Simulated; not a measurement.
CdAg under strains and displacements

The calculation used DFT PBEsol, scalar-relativistic, plane waves, PAW.

Settings: cutoff 420 eV, Γ-centred mesh 10×16×16 on the computed 2-atom cell, Gaussian smearing of 0.10 eV; no spin polarisation.

Reference cell:

```
Cd Ag
1.0
     4.75954    0.00000    0.00000
     0.00000    1.47540    2.70022
     0.00000   -1.47540    2.70022
Cd Ag
1 1
Direct
  0.50000 0.66056 0.66056
  0.00000 0.33944 0.33944
```

Each variant moves atoms of this cell by the vectors given, if any (Å), and then applies a symmetric strain (tensor components, Cartesian axes). The reference cell isn't relaxed at this level. Energies are per atom at zero smearing, counted from the lowest variant. Pressure is positive in compression.

1. strain (xx yy zz yz xz xy, %) 1.11 -1.79 1.31 0.00 0.00 0.00; moves: Cd1 (0.000, 0.000, -0.060); Ag2 (0.000, 0.000, 0.060)
2. strain (xx yy zz yz xz xy, %) -6.69 -0.57 5.18 0.00 0.00 0.00; moves: Cd1 (0.000, 0.000, 0.030); Ag2 (0.000, 0.000, -0.030)
3. strain (xx yy zz yz xz xy, %) -1.84 -1.16 -3.00 0.24 0.00 0.00; moves: Cd1 (0.000, -0.042, 0.144); Ag2 (0.000, 0.042, -0.144)
4. strain (xx yy zz yz xz xy, %) 4.39 -1.51 10.44 0.00 0.00 0.00; moves: Cd1 (0.000, 0.000, -0.150); Ag2 (0.000, 0.000, 0.150)
5. strain (xx yy zz yz xz xy, %) -3.18 -5.56 1.63 0.00 0.00 0.00; moves: Cd1 (0.000, 0.000, -0.060); Ag2 (0.000, 0.000, 0.060)
6. no strain; moves: Ag2 (0.159, -0.159, -0.009)
7. strain (xx yy zz yz xz xy, %) 4.71 3.39 1.35 0.00 0.00 2.00; moves: Cd1 (0.000, 0.000, -0.060); Ag2 (0.000, 0.000, 0.060)

```csv
variant,ΔE (meV/atom),P (GPa),largest force (eV/Å),gap on mesh (eV),space group
1,0.6,-3.68,0.11,0,Amm2
2,9.4,0.40,0.16,0,Amm2
3,?,?,?,?,?
4,137.5,-8.80,0.19,0,Amm2
5,7.6,3.93,0.10,0,Amm2
6,?,?,?,?,?
7,65.2,-8.43,0.10,0,C2
```

Give the withheld rows.

```json
{"variant": "3", "ΔE (meV/atom)": "0.0", "P (GPa)": "2.65", "largest force (eV/Å)": "0.30", "gap on mesh (eV)": "0", "space group": "Pm"}
{"variant": "6", "ΔE (meV/atom)": "22.5", "P (GPa)": "-2.02", "largest force (eV/Å)": "0.77", "gap on mesh (eV)": "0", "space group": "P1"}
```

Cost: 7 timed runs behind this (PBEsol single point; inputs of 2 atoms) took 14 to 46 s of wall time each (median 22 s), on one thread (processor not recorded). Launch command: `dft run input.yaml --threads 1 --pin off --max-ram 1331MiB --backend cpu --events-out ev --progress --plain --runs-dir out`. The program was a development build.
